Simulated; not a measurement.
Runs of the program on ZrSiS. Symmetry: P4/nmm, No. 129, tetragonal system. Conventional cell: a = 3.544 Å, b = 3.544 Å, c = 8.055 Å, α = 90.00°, β = 90.00°, γ = 90.00°. Zr (site symmetry 4mm) is surrounded by 5 S at 2.65 to 2.82 Å and 4 Si at 2.82 Å. S (site symmetry 4mm) is surrounded by 5 Zr at 2.65 to 2.82 Å. Around Si (site symmetry -4m2) lie 4 Si at 2.51 Å and 4 Zr at 2.82 Å.

```csv
task,level,spin,cell,k mesh,cutoff (eV),smearing,points for each segment of the path,gap on the mesh (eV),pressure (GPa),relaxed volume (Å³/atom),largest force (eV/Å)
relaxation of cell and atoms,PBE+D3(BJ),off,relaxed,8 × 8 × 4,420,fermi-dirac 0.05 eV,-,none,0.0,16.55,-
single point,PBE,off,as given,8 × 8 × 4,420,gaussian 0.014 eV,-,none,1.9,-,0.34
single point,PBE,off,as given,8 × 8 × 4,420,gaussian 0.012 eV,-,none,1.9,-,0.34
relaxation of cell and atoms,PBE+D4,off,relaxed,8 × 8 × 4,420,fermi-dirac 0.05 eV,-,none,0.0,16.72,0.01
relaxation of cell and atoms,BLYP,off,relaxed,8 × 8 × 4,420,fermi-dirac 0.05 eV,-,-,0.0,18.09,-
band structure,r2SCAN,"SOC, no magnetisation",as given,6 × 6 × 3,500,fermi-dirac 0.05 eV,14,-,1.8,-,0.36
band structure,r2SCAN,off,as given,8 × 8 × 4,500,fermi-dirac 0.05 eV,14,none,(b),-,(a)
single point,PBE,off,as given,8 × 8 × 4,420,gaussian 0.013 eV,-,none,1.9,-,0.34
```

Alike in all rows: potentials or basis built-in PAW.

Task: Estimate the missing entries.

Result: (a) 0.37; (b) 1.7.

Caveats: the plane-wave basis is chosen anew once the cell has moved, so the energies of steps on either side of that aren't comparable (some runs); the PAW data sets come from PBE, with cores solved anew for the run's functional, which leaves a small shift of forces and pressure (some runs); pairwise dispersion overbinds metals, which lowers pressure and volume (some runs).

A k mesh can miss the band edges, and rows without SOC leave out spin-orbit coupling on Zr.

A gap of «none» marks a metal or a gap under the smearing width.

Wall-clock times with 6 atoms in the input: PBE single point (3 runs), 1.9 to 2.9 s each; r2SCAN band structure, 13 s; PBE+D4 cell relaxation, 14 s; PBE+D3(BJ) cell relaxation, 18 s; BLYP cell relaxation, 21 s; r2SCAN band structure with spin-orbit coupling, 99 s. They ran on 2 threads of Intel Xeon 6975P-C (Granite Rapids). Launch command: `dft run input.yaml --threads 2 --pin off --max-ram 5632MiB --backend cpu --events-out ev --progress --plain --runs-dir out`. The times give a sense of scale, and aren't a controlled comparison. The hosts were shared with other jobs. The program was a development build.
